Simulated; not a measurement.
# LaCoAsO (P4/nmm): seeking the equilibrium cell

Aim: the volume at which the pressure of LaCoAsO (P4/nmm) vanishes.

Computed with an electronic-structure code (DFT PBE+U (U_eff = 3.3 eV on Co 3d), scalar-relativistic, plane waves, PAW, unless a step's input says otherwise).

7 further runs of the same task are left out: 1 that didn't finish, 6 set aside as unsound or not needed.

### 1 The system as given

Symmetry: P4/nmm, No. 129, tetragonal system. Conventional cell: a = 4.105 Å, b = 4.105 Å, c = 8.240 Å, α = 90.00°, β = 90.00°, γ = 90.00°. La (site symmetry 4mm) is surrounded by 4 O at 2.39 Å. Co (site symmetry -4m2) is surrounded by 4 As at 2.32 Å. Around As (site symmetry 4mm) lie 4 Co at 2.32 Å. O (site symmetry -4m2) has 4 La at 2.39 Å as nearest neighbours.

Coordinates:

```
La Co As O
1.0
     4.10518    0.00000    0.00000
     0.00000    4.10518    0.00000
     0.00000    0.00000    8.24037
La Co As O
2 2 2 2
Direct
  0.00000 0.50000 0.85261
  0.50000 0.00000 0.14739
  0.00000 0.00000 0.50000
  0.50000 0.50000 0.50000
  0.00000 0.50000 0.36918
  0.50000 0.00000 0.63082
  0.00000 0.00000 0.00000
  0.50000 0.50000 0.00000
```

Starting moments: Co 3.00 μB.

### 2 First run, at the start cell

File input.yaml:

```yaml
crystal:
  lattice:
    - [4.105177, 0.0, 0.0]
    - [0.0, 4.105177, 0.0]
    - [0.0, 0.0, 8.240372]
  atoms:
    - { symbol: La, position: [0.0, 0.5, 0.852609] }
    - { symbol: La, position: [0.5, 0.0, 0.147391] }
    - { symbol: Co, position: [0.0, 0.0, 0.5], spin: 3.0 }
    - { symbol: Co, position: [0.5, 0.5, 0.5], spin: 3.0 }
    - { symbol: As, position: [0.0, 0.5, 0.36918] }
    - { symbol: As, position: [0.5, 0.0, 0.63082] }
    - { symbol: O, position: [0.0, 0.0, 0.0] }
    - { symbol: O, position: [0.5, 0.5, 0.0] }
basis:
  ecutwfc: 420
  ecutrho_ratio: 4
kpoints:
  mp_grid: { grid: [4, 4, 2] }
hamiltonian:
  xc: pbe
  hubbard: { sites: [{ species: Co, l: d, u_eff: 3.3 }] }
scf:
  occupations: { method: gaussian, width: 0.05 }
output:
  forces: true
  stress: true
  eigenvalues: true
  populations: true
  hubbard: { sites: [{ species: La, l: f }, { species: Co, l: d }] }
magnetization:
  spin_polarized: true
```

On the command line:

```sh
dft run input.yaml --threads 8 --pin off --max-ram 22528MiB --backend cpu --events-out ev --progress --plain --runs-dir out
```

Standard output:

```text
Warning: RAYON_NUM_THREADS=8 ignored (pool sized by the plan → 8); use --threads N
La: projections on atomic orbitals take those of the free atom [Kr 4d10] 4f0 5s2 5p6 5d1 6s2, of charge +0.00 (hamiltonian.pseudopotentials.projection_atoms); the dataset's partial waves leave at most 1.9e-5 of an orbital's norm unspanned inside its sphere
Co: projections on atomic orbitals take those of the free atom [Ne] 3s2 3p6 3d7 4s2, of charge +0.00 (hamiltonian.pseudopotentials.projection_atoms); the dataset's partial waves leave at most 1.4e-6 of an orbital's norm unspanned inside its sphere
As: projections on atomic orbitals take those of the free atom [Ar] 3d10 4s2 4p3, of charge +0.00 (hamiltonian.pseudopotentials.projection_atoms); the dataset's partial waves leave at most 1.7e-6 of an orbital's norm unspanned inside its sphere
O: projections on atomic orbitals take those of the free atom [He] 2s2 2p4, of charge +0.00 (hamiltonian.pseudopotentials.projection_atoms); the dataset's partial waves leave at most 1.9e-8 of an orbital's norm unspanned inside its sphere
Engine: dft, aarch64-unknown-linux-gnu
Pseudopotentials: kind: paw
Pseudopotential: La, paw, valence charge 11, recommended cutoff 420 eV (normal), La.paw
Pseudopotential: Co, paw, valence charge 17, recommended cutoff 420 eV (normal), Co.paw
Pseudopotential: As, paw, valence charge 15, recommended cutoff 420 eV (normal), As.paw
Pseudopotential: O, paw, valence charge 6, recommended cutoff 420 eV (normal), O.paw
Functional definition: PBE
  parameter kappa = 0.804
  parameter beta = 0.06672455060314922
  exchange = pbe_x(kappa = kappa, mu = beta*pi^2/3)
  correlation = pbe_c(beta = beta)
Crystal: 8 atoms, lattice volume = 138.871 Å³
Basis set: ecut = 420 eV, 2731 PW (Γ), exchange–correlation on 60×60×120 points (8 copies of the dense FFT grid, shifted against one another)
Bands: 63, of which v1, the nominal top of the filled ones, is band 49 counted from 1 (48 counted from 0)
Symmetry: 16 space group operations
Space group: P4/nmm (ITA 129), of the structure as read, at distance tolerance 5.2e-5 Å
Magnetic group: BNS 129.411 (UNI 1071), of the structure as read, at distance tolerance 5.2e-5 Å
k-points: 12 of 32
Non-local potential: La, projectors of the file, l = 0: 3, l = 1: 2, l = 2: 2, l = 3: 3
Non-local potential: Co, projectors of the file, l = 0: 3, l = 1: 2, l = 2: 3, l = 3: 1
Non-local potential: As, projectors of the file, l = 0: 2, l = 1: 2, l = 2: 3, l = 3: 1
Non-local potential: O, projectors of the file, l = 0: 2, l = 1: 2, l = 2: 1
PAW form: soft (Blöchl's): semilocal exchange-correlation on the pseudo side does not see the compensation charge
PAW one-centre angular grid: La, 590 points (default); XC on 64 Gauss nodes
PAW one-centre angular grid: Co, 590 points (default); XC on 64 Gauss nodes
PAW one-centre angular grid: As, 590 points (default); XC on 64 Gauss nodes
PAW one-centre angular grid: O, 110 points (default); XC on 64 Gauss nodes
Initial density: superposition of atomic densities (chi_scale 0.1, normalization cell, long waves kept (reshape's long-wave potential 0.51 eV rms))
Starting moments: Σ|m| = 6 μB on 2 of 8 sites
Initial wavefunctions: pseudopotential atomic-orbital guess
Functional: x = pbe(κ = 0.804, μ = 0.2195149727645171), c = pbe(β = 0.06672455060314922)
SCF iter   1: F=—  HF=-33604.951791 eV  |F-HF|=—  |Δ(HF+E_count)|=         —  Δρ=1.20e-1 (↑4.71e-2 ↓1.20e-1)  dr2=2.40e1  dr2_m=6.98e0  M=2.801 μB ∫|m|=3.184 μB  β_m=0.30  ethr=3.10e-3  ⟨swp⟩=5.8  Hψ=5547  notcnv=0
preconditioner: auto → Kerker (q_TF=auto, 2.574 Å⁻¹)  [metal: Δε(μ)=0.025 eV  Ē_g=9.558 eV  σ=0.050 eV  W_gap=0.27  n_scr=38 (ndim 8)  ℏωp=24.0 eV  f_vac=0.000  D(μ)=5.47/eV (n_scr^D=46)]
spin=Collinear: Kerker preconditioning applied to the charge; magnetization (m = ρ↑ − ρ↓) channel mixes plain (no charge-response kernel on spin).
SCF iter   2: F=—  HF=-33604.284764 eV  |F-HF|=—  |Δ(HF+E_count)|=   6.67e-1  Δρ=5.24e-2 (↑5.24e-2 ↓3.73e-2)  dr2=3.85e0  dr2_m=2.18e0  M=3.147 μB ∫|m|=3.603 μB  β_m=0.30  ethr=3.10e-3  ⟨swp⟩=3.0  Hψ=3217  notcnv=0  defer=185
preconditioner: auto → Resta (q_TF=auto, 2.574 Å⁻¹)  ε∞=7.1  [insulator: Δε(μ)=0.099 eV  Ē_g=9.713 eV  σ=0.050 eV  W_gap=0.84  n_scr=38 (ndim 8)  ℏωp=24.0 eV  f_vac=0.000  D(μ)=1.44/eV (n_scr^D=2)  ε∞_Penn≈7.1]
spin=Collinear: Resta preconditioning applied to the charge; magnetization (m = ρ↑ − ρ↓) channel mixes plain (no charge-response kernel on spin).
SCF iter   3: F=—  HF=-33604.291377 eV  |F-HF|=—  |Δ(HF+E_count)|=   6.61e-3  Δρ=4.83e-2 (↑3.40e-2 ↓4.83e-2)  dr2=3.35e0  dr2_m=2.00e0  M=2.850 μB ∫|m|=3.247 μB  β_m=0.30  ethr=3.10e-3  ⟨swp⟩=2.1  Hψ=2013  notcnv=0  defer=186
SCF iter   4: F=—  HF=-33604.149048 eV  |F-HF|=—  |Δ(HF+E_count)|=   1.42e-1  Δρ=3.49e-2 (↑3.49e-2 ↓1.86e-2)  dr2=6.02e-1  dr2_m=8.52e-1  M=2.861 μB ∫|m|=3.313 μB  β_m=0.30  ethr=3.10e-3  ⟨swp⟩=2.9  Hψ=1944  notcnv=0  defer=186
SCF iter   5: F=—  HF=-33604.200782 eV  |F-HF|=—  |Δ(HF+E_count)|=   5.17e-2  Δρ=2.66e-2 (↑2.66e-2 ↓1.86e-2)  dr2=1.53e-1  dr2_m=6.36e-1  M=2.662 μB ∫|m|=3.157 μB  β_m=0.30  ethr=6.14e-4  ⟨swp⟩=3.2  Hψ=2523  notcnv=0  defer=192
SCF iter   6: F=—  HF=-33604.311919 eV  |F-HF|=—  |Δ(HF+E_count)|=   1.11e-1  Δρ=2.74e-2 (↑1.92e-2 ↓2.74e-2)  dr2=1.19e-1  dr2_m=6.88e-1  M=2.423 μB ∫|m|=2.914 μB  β_m=0.30  ethr=1.57e-4  ⟨swp⟩=3.0  Hψ=2029  notcnv=0  defer=192
SCF iter   7: F=—  HF=-33604.397463 eV  |F-HF|=—  |Δ(HF+E_count)|=   8.55e-2  Δρ=1.92e-2 (↑1.86e-2 ↓1.92e-2)  dr2=5.75e-3  dr2_m=4.51e-1  M=2.359 μB ∫|m|=2.836 μB  β_m=0.30  ethr=1.21e-4  ⟨swp⟩=2.4  Hψ=1985  notcnv=0  defer=192
SCF iter   8: F=—  HF=-33604.462750 eV  |F-HF|=—  |Δ(HF+E_count)|=   6.53e-2  Δρ=1.88e-2 (↑1.52e-2 ↓1.88e-2)  dr2=1.74e-2  dr2_m=3.66e-1  M=2.256 μB ∫|m|=2.709 μB  β_m=0.30  ethr=5.86e-6  ⟨swp⟩=2.0  Hψ=2822  notcnv=0  defer=199
SCF iter   9: F=—  HF=-33604.512319 eV  |F-HF|=—  |Δ(HF+E_count)|=   4.96e-2  Δρ=1.73e-2 (↑1.38e-2 ↓1.73e-2)  dr2=1.90e-2  dr2_m=3.09e-1  M=2.139 μB ∫|m|=2.584 μB  β_m=0.30  ethr=5.86e-6  ⟨swp⟩=2.0  Hψ=1850  notcnv=0  defer=199
SCF iter  10: F=—  HF=-33604.552183 eV  |F-HF|=—  |Δ(HF+E_count)|=   3.99e-2  Δρ=1.60e-2 (↑1.28e-2 ↓1.60e-2)  dr2=1.83e-2  dr2_m=2.64e-1  M=2.021 μB ∫|m|=2.461 μB  β_m=0.30  ethr=5.86e-6  ⟨swp⟩=2.0  Hψ=1756  notcnv=0  defer=199
[... 3 lines left out ...]
spin-set hold released at iteration 12 (site moments contracting): the magnetisation degrees of freedom join the quasi-Newton model from the next iteration; the mixer history was flushed
[... 19 lines left out ...]
SCF 1 converged in 27 iterations: F = -33604.712038 eV  dr2 = 2.50e-8
Symmetry: 1 space group operations
k-points: 20 of 32 (time reversal used)
[... 1 line left out ...]
preconditioner: auto → Kerker (q_TF=auto, 2.574 Å⁻¹)  [metal: Δε(μ)=0.025 eV  Ē_g=9.557 eV  σ=0.050 eV  W_gap=0.27  n_scr=38 (ndim 8)  ℏωp=24.0 eV  f_vac=0.000  D(μ)=5.47/eV (n_scr^D=46)]
spin=Collinear: Kerker preconditioning applied to the charge; magnetization (m = ρ↑ − ρ↓) channel mixes plain (no charge-response kernel on spin).
[... 1 line left out ...]
preconditioner: auto → Resta (q_TF=auto, 2.574 Å⁻¹)  ε∞=7.1  [insulator: Δε(μ)=0.092 eV  Ē_g=9.713 eV  σ=0.050 eV  W_gap=0.81  n_scr=38 (ndim 8)  ℏωp=24.0 eV  f_vac=0.000  D(μ)=1.60/eV (n_scr^D=2)  ε∞_Penn≈7.1]
spin=Collinear: Resta preconditioning applied to the charge; magnetization (m = ρ↑ − ρ↓) channel mixes plain (no charge-response kernel on spin).
[... 27 lines left out ...]
SCF iter  26: F=—  HF=-33604.712037 eV  |F-HF|=—  |Δ(HF+E_count)|=         —  Δρ=5.84e-5 (↑4.88e-5 ↓5.84e-5)  dr2=4.47e-6  dr2_m=2.48e-6  M=1.615 μB ∫|m|=1.852 μB  β_m=0.30  ethr=6.55e-9  ⟨swp⟩=4.5  Hψ=5338  notcnv=0  defer=207
SCF iter  27: F=—  HF=-33604.712037 eV  |F-HF|=—  |Δ(HF+E_count)|=   5.77e-7  Δρ=6.31e-5 (↑6.11e-5 ↓6.31e-5)  dr2=1.30e-5  dr2_m=1.36e-6  M=1.615 μB ∫|m|=1.853 μB  β_m=0.27  ethr=4.56e-9  ⟨swp⟩=2.0  Hψ=3443  notcnv=0  defer=206
SCF iter  28: F=—  HF=-33604.712037 eV  |F-HF|=—  |Δ(HF+E_count)|=   1.89e-7  Δρ=6.94e-5 (↑3.22e-5 ↓6.94e-5)  dr2=6.74e-6  dr2_m=2.00e-6  M=1.615 μB ∫|m|=1.853 μB  β_m=0.28  ethr=4.56e-9  ⟨swp⟩=2.0  Hψ=2792  notcnv=0  defer=206
SCF iter  29: F=—  HF=-33604.712037 eV  |F-HF|=—  |Δ(HF+E_count)|=   5.51e-7  Δρ=4.02e-5 (↑4.02e-5 ↓2.87e-5)  dr2=2.72e-6  dr2_m=6.95e-7  M=1.615 μB ∫|m|=1.853 μB  β_m=0.25  ethr=4.56e-9  ⟨swp⟩=2.0  Hψ=2640  notcnv=0  defer=206
SCF iter  30: F=—  HF=-33604.712038 eV  |F-HF|=—  |Δ(HF+E_count)|=   1.21e-7  Δρ=2.11e-5 (↑9.26e-6 ↓2.11e-5)  dr2=2.61e-7  dr2_m=2.74e-7  M=1.615 μB ∫|m|=1.854 μB  β_m=0.34  ethr=2.77e-9  ⟨swp⟩=2.0  Hψ=2818  notcnv=0  defer=206
SCF iter  31: F=—  HF=-33604.712038 eV  |F-HF|=—  |Δ(HF+E_count)|=   8.95e-8  Δρ=1.50e-5 (↑5.93e-6 ↓1.50e-5)  dr2=1.40e-7  dr2_m=1.33e-7  M=1.616 μB ∫|m|=1.854 μB  β_m=0.67  ethr=2.66e-10  ⟨swp⟩=2.0  Hψ=3893  notcnv=0  defer=206
SCF iter  32: F=—  HF=-33604.712038 eV  |F-HF|=—  |Δ(HF+E_count)|=   8.84e-8  Δρ=1.46e-5 (↑2.85e-6 ↓1.46e-5)  dr2=2.31e-7  dr2_m=8.27e-8  M=1.616 μB ∫|m|=1.854 μB  β_m=0.83  ethr=1.02e-10  ⟨swp⟩=12.8  Hψ=13899  notcnv=0
iter 33 did not close the SCF: its close was put off for a magnetic moment that had not settled (scf_convergence_deferred on its scf_iter line)
SCF iter  33: F=-33604.712038 eV  HF=-33604.712038 eV  |F-HF|=3.82e-8  |Δ(HF+E_count)|=   5.45e-8  Δρ=6.21e-6 (↑1.80e-6 ↓6.21e-6)  dr2=4.48e-8  dr2_m=1.47e-8  M=1.616 μB ∫|m|=1.854 μB  β_m=0.92  ethr=1.02e-10  ⟨swp⟩=2.9  Hψ=8576  notcnv=0
SCF iter  34: F=-33604.712038 eV  HF=-33604.712038 eV  |F-HF|=7.50e-9  |Δ(HF+E_count)|=   1.27e-8  Δρ=1.98e-6 (↑1.23e-6 ↓1.98e-6)  dr2=9.52e-9  dr2_m=7.71e-10  M=1.615 μB ∫|m|=1.854 μB  ethr=4.57e-11  ⟨swp⟩=2.4  Hψ=7802  notcnv=0
SCF 2 converged in 34 iterations: F = -33604.712038 eV  dr2 = 9.52e-9
an SCF from ferromagnetic starting moments (0.00, 0.00, 3.00, 3.00, 0.00, 0.00, 0.00, 0.00 Bohr magnetons, atom by atom) closed no lower than the state that the run had reached (-0.00 meV in free energy), which stands; the SCF set out from the atoms and, under a Hubbard term, can stand on another filling of the shells than the run's state, so that by this SCF it is not known whether that order lies lower
SCF converged after 27 iterations
Magnetization: 1.6155 μB (49.8078 up, 48.1922 down)
Absolute magnetization: 1.8564 μB (∫|ρ↑−ρ↓|, with the PAW one-centre terms)
Spin contamination: 0.1150 ħ² per cell (⟨S²⟩ above its minimum at these occupations)
Per-site moments (μB) at R_I (Å): [(0.004645311942806012, 0.9838161712987195), (0.004645311942806035, 0.9838161712987195), (0.8101742601025643, 0.9563610636176068), (0.8101742601025645, 0.9563610636176068), (-0.009079468434414886, 0.9563610636176068), (-0.009079468434414786, 0.956361063617607), (0.0037834938274161744, 0.9838161712987195), (0.00378349382741609, 0.9838161712987195)]
Free energy (F): -33604.712038 eV
Harris-Foulkes:  -33604.712038 eV  (|F-HF|=2.21e-8)
Internal energy: -33604.708707 eV  (E = F + TS)
E sigma→0 (E₀):  -33604.710373 eV
Entropy (-TS):   -0.003330 eV (-0.416 meV/atom)
Fermi energy:    12.789781 eV
--- Per-component energies (eV) ---
  E_band       = -1068.618507
  E_kinetic    = 1857.134590
  E_local      = -15362.140050  (includes V_loc(G=0)·N_el)
  E_nonlocal   = -125.198917
  E_hartree    = 7186.655439
  E_xc         = -904.914956
  E_vxc        = -1055.424843  (∫ρ·V_xc dr)
  E_hubbard    = 4.387195  (on-site DFT+U / exact-exchange correction)
  E_vhub       = -17.825666  (the Hubbard potential's part of the band-sum identity)
  E_paw        = -17865.318211  (= ΣΔE_a)
  E_vpaw       = -738.467146  (= ΣTr[D̂ρ^β])
  E_aug_tail   = 0.005076  (compensation charges beyond the density's cutoff)
  E_ewald      = -8395.318873
  E_smearing   = -0.003330  (= −TS)
  E_closure    = -0.000000  (closes the sum)
  Σ components = -33604.712038   (vs F -33604.712038, Δ=0.00e0)
--- Forces (eV/Å), atoms counted from 1 ---
  atom   1  La     0.00000000     0.00000000     0.04384102
  atom   2  La     0.00000000     0.00000000    -0.04384102
  atom   3  Co     0.00000000     0.00000000     0.00000000
  atom   4  Co     0.00000000     0.00000000    -0.00000000
  atom   5  As     0.00000000     0.00000000    -0.22055330
  atom   6  As     0.00000000     0.00000000     0.22055330
  atom   7  O      0.00000000     0.00000000     0.00000000
  atom   8  O      0.00000000     0.00000000    -0.00000000
  max |Σ_I F_I| component: 2.78e-17 eV/Å
--- Stress (GPa, compression-positive) ---
        1.153811       0.000000       0.000000
        0.000000       1.153811       0.000000
        0.000000       0.000000       0.994638
  P = ⅓ Tr σ = 1.1008 GPa (11.008 kbar)
--- Band table (eV; the first three rows and the last of 24) ---
  k-point 0 ↑: bands = ["-81.5795", "-81.5743", "-45.2625", "-45.2625", "-45.2311", "-45.2311", "-44.2422", "-44.2355", "-22.7398", "-22.7387", "-22.7387", "-22.7378", "-22.7364", "-22.7364", "-22.7294", "-22.7285", "-22.7233", "-22.7195", "-19.3920", "-19.1851", "-6.4767", "-5.2606", "-3.2799", "-3.2799", "-2.8841", "-2.8085", "-2.8085", "-1.7541", "0.5914", "1.9575", "7.5864", "8.2072", "8.3055", "8.4035", "8.4035", "8.4534", "8.8036", "8.8036", "8.9370", "9.5524", "9.5524", "9.8234", "9.8234", "10.5554", "10.7646", "10.9311", "11.6443", "11.6443", "11.8024", "14.4051", "14.4735", "14.8510", "14.8510", "14.8887", "15.3091", "15.3113", "15.5443", "15.5443", "15.5859", "15.5859", "15.6371", "15.6773", "15.7596"]
  k-point 1 ↑: bands = ["-81.5795", "-81.5743", "-45.2625", "-45.2625", "-45.2311", "-45.2311", "-44.2422", "-44.2355", "-22.7398", "-22.7387", "-22.7387", "-22.7378", "-22.7364", "-22.7364", "-22.7294", "-22.7285", "-22.7233", "-22.7195", "-19.3917", "-19.1855", "-6.4740", "-5.2606", "-3.2800", "-3.2800", "-2.9419", "-2.8084", "-2.8084", "-1.6556", "0.5284", "1.9894", "7.3281", "8.1860", "8.3259", "8.3342", "8.3342", "8.4535", "9.0805", "9.0805", "9.1879", "9.2202", "9.2202", "9.9537", "9.9537", "10.5554", "10.8519", "10.9306", "11.6570", "11.6570", "12.0105", "13.9404", "14.3756", "14.6689", "14.6689", "14.8778", "15.2947", "15.3102", "15.6480", "15.6516", "15.6516", "15.6605", "15.6605", "15.7077", "15.8175"]
  k-point 2 ↑: bands = ["-81.5787", "-81.5750", "-45.2582", "-45.2580", "-45.2360", "-45.2358", "-44.2411", "-44.2364", "-22.7399", "-22.7385", "-22.7384", "-22.7378", "-22.7376", "-22.7369", "-22.7293", "-22.7286", "-22.7227", "-22.7200", "-19.3409", "-19.1937", "-6.5632", "-5.9194", "-3.1902", "-3.0293", "-2.9171", "-2.8543", "-2.5892", "-1.5210", "0.8351", "1.9271", "7.9234", "8.1269", "8.3667", "8.4532", "8.4621", "8.4973", "8.9597", "8.9987", "9.0128", "9.0570", "9.2049", "9.6228", "9.9333", "10.4703", "10.6795", "10.7162", "11.0958", "11.7765", "12.1800", "13.4260", "14.0323", "14.2375", "14.9116", "15.2625", "15.4084", "15.4778", "15.4913", "15.5127", "15.5357", "15.5659", "15.6264", "15.7803", "15.8010"]
  k-point 11 ↓: bands = ["-80.6059", "-80.6059", "-44.1177", "-44.1177", "-44.0775", "-44.0775", "-43.7061", "-43.7061", "-22.7428", "-22.7428", "-22.7393", "-22.7393", "-22.7387", "-22.7387", "-22.7304", "-22.7304", "-22.7259", "-22.7259", "-19.1981", "-19.1981", "-6.8775", "-6.8775", "-3.1836", "-3.1836", "-3.1443", "-3.1443", "-1.1668", "-1.1668", "1.8593", "1.8593", "7.3685", "7.3685", "8.1218", "8.1218", "9.4831", "9.4831", "9.5491", "9.5491", "9.8364", "9.8364", "10.3073", "10.3073", "11.2526", "11.2526", "11.2737", "11.2737", "11.7709", "11.7709", "11.7805", "11.7805", "14.0653", "14.0653", "15.3883", "15.3883", "15.4909", "15.4909", "15.5612", "15.5612", "15.7326", "15.7326", "15.8137", "15.8137", "15.9416"]
Occupation matrices written to <dir>
--- Löwdin populations: 8 sites ---
  site symbol       q [e]    m [muB]
     0     La     10.3029     0.0137
     1     La     10.3029     0.0137
     2     Co     16.6205     0.8061
     3     Co     16.6205     0.8061
     4     As     15.3310     0.0061
     5     As     15.3310     0.0061
     6      O      6.4985     0.0045
     7      O      6.4985     0.0045
  spilling = 0.005045 (of n_electrons = 98.000000)
--- Occupation matrices: 4 shells (run DFT+U table (all-electron-ortho-atomic); ε = 2.26e-3) ---
  La0 f_4F: site group C4v (4mm)
  La0 f_4F up     Tr n = 0.1366  λ = 0.015 0.015 0.017 0.019 0.020 0.020 0.031  [3× z3 0.33 E(0.67) | 3× xyz 0.33 E(0.67) | z(x2-y2) 1.00 B1(1.00)]
  La0 f_4F dn     Tr n = 0.1327  λ = 0.015 0.015 0.016 0.016 0.020 0.020 0.031  [4× z3 0.25 E(0.50) | 2× x(x2-3y2) 0.45 E(1.00) | z(x2-y2) 1.00 B1(1.00)]
  La1 f_4F: site group C4v (4mm)
  La1 f_4F up     Tr n = 0.1366  λ = 0.015 0.015 0.017 0.019 0.020 0.020 0.031  [3× z3 0.33 E(0.67) | 3× xyz 0.33 E(0.67) | z(x2-y2) 1.00 B1(1.00)]
  La1 f_4F dn     Tr n = 0.1327  λ = 0.015 0.015 0.016 0.016 0.020 0.020 0.031  [4× z3 0.25 E(0.50) | 2× x(x2-3y2) 0.45 E(1.00) | z(x2-y2) 1.00 B1(1.00)]
  Co2 d_3D: site group D2d (-42m)
  Co2 d_3D up     Tr n = 4.4318  λ = 0.834 0.862 0.862 0.914 0.960  [x2-y2 1.00 B2(1.00) | 2× xz 0.50 E(1.00) | z2 1.00 A1(1.00) | xy 1.00 B1(1.00)]
  Co2 d_3D dn     Tr n = 3.6288  λ = 0.374 0.755 0.830 0.830 0.840  [xy 1.00 B1(1.00) | x2-y2 1.00 B2(1.00) | 2× xz 0.50 E(1.00) | z2 1.00 A1(1.00)]
  Co3 d_3D: site group D2d (-42m)
  Co3 d_3D up     Tr n = 4.4318  λ = 0.834 0.862 0.862 0.914 0.960  [x2-y2 1.00 B2(1.00) | 2× xz 0.50 E(1.00) | z2 1.00 A1(1.00) | xy 1.00 B1(1.00)]
  Co3 d_3D dn     Tr n = 3.6288  λ = 0.374 0.755 0.830 0.830 0.840  [xy 1.00 B1(1.00) | x2-y2 1.00 B2(1.00) | 2× xz 0.50 E(1.00) | z2 1.00 A1(1.00)]
  Tr n, λ and their labels are of the run-group-symmetrised matrices; stabiliser: 16 of 32 elements of G0×{1,Θ} (closed), max defect 2.1e-15 at τ = 4.8e-4
```

It took 27 s on 8 threads of Arm Neoverse V1, shared host; peak memory 1.1 GiB.

This gives: volume 17.359 Å³/atom, pressure 1.10 GPa, a metal on this mesh, moments in the atoms' spheres Co 0.81 μB.

(Part 1 of 4 ends here.)
